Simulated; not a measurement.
What hybrid functionals make of GeSe2

```xyz
6
Lattice="-2.7480 2.7480 4.9893 2.7480 -2.7480 4.9893 2.7480 2.7480 -4.9893" Properties=species:S:1:pos:R:3 pbc="T T T"
Ge    0.0000    0.0000    4.9893
Ge    2.7480    0.0000    2.4946
Se    1.4916   -1.3734    6.2374
Se    1.3746    1.2564   -1.2481
Se    1.2564    4.1214    1.2481
Se    1.3734    1.4916    3.7411
```

All runs: unnamed code, plane waves and PAW, scalar-relativistic (no spin–orbit coupling), 4×4×4 k-mesh, Gaussian smearing of 0.05 eV, no spin polarisation. Semilocal reference PBE: gap 0.98 eV, pressure 3.4 GPa. The hybrids carry no U.

(1) How do gap and pressure depend on the exact exchange?

## Answers

(1) 
```
                                                    functional      gap  pressure (GPa)  cutoff (eV)  core-seconds
      HSE06-type hybrid with an exact-exchange fraction of 0.1  1.29 eV             2.4          420           260
PBE0-type hybrid with an exact-exchange fraction taken as 1/ε∞  1.59 eV             2.3          420          1100
   r2SCAN0-type hybrid with an exact-exchange fraction of 0.15  2.09 eV             0.3          500           400
                                                         B3LYP  2.15 eV             4.2          420           310
                                                     CAM-B3LYP  4.39 eV             1.4          420           380
```

In the PBE0 form, going from an exact-exchange fraction of 0.00 to 0.11 opens the gap by 0.61 eV, or 0.58 eV for each tenth. The dielectric-dependent PBE0 form takes the fraction 0.106 = 1/ε∞, that is ε∞ = 9.4. On shared hosts the hybrid runs at the reference's cutoff took roughly 18 to 76 times the core time of the semilocal one on the same mesh, with some more bands.

Caveats: core times come from shared hosts and scatter; functionals with much or all of the long-range exchange (Hartree–Fock, LC-wPBE, CAM-B3LYP) overshoot the gaps of most solids, bar the widest; gaps are read on a coarse mesh; stress loosely converged.

Hardware for the timed runs behind this: 4 threads of Arm Neoverse V1. The machines were shared, and the program was a development build.
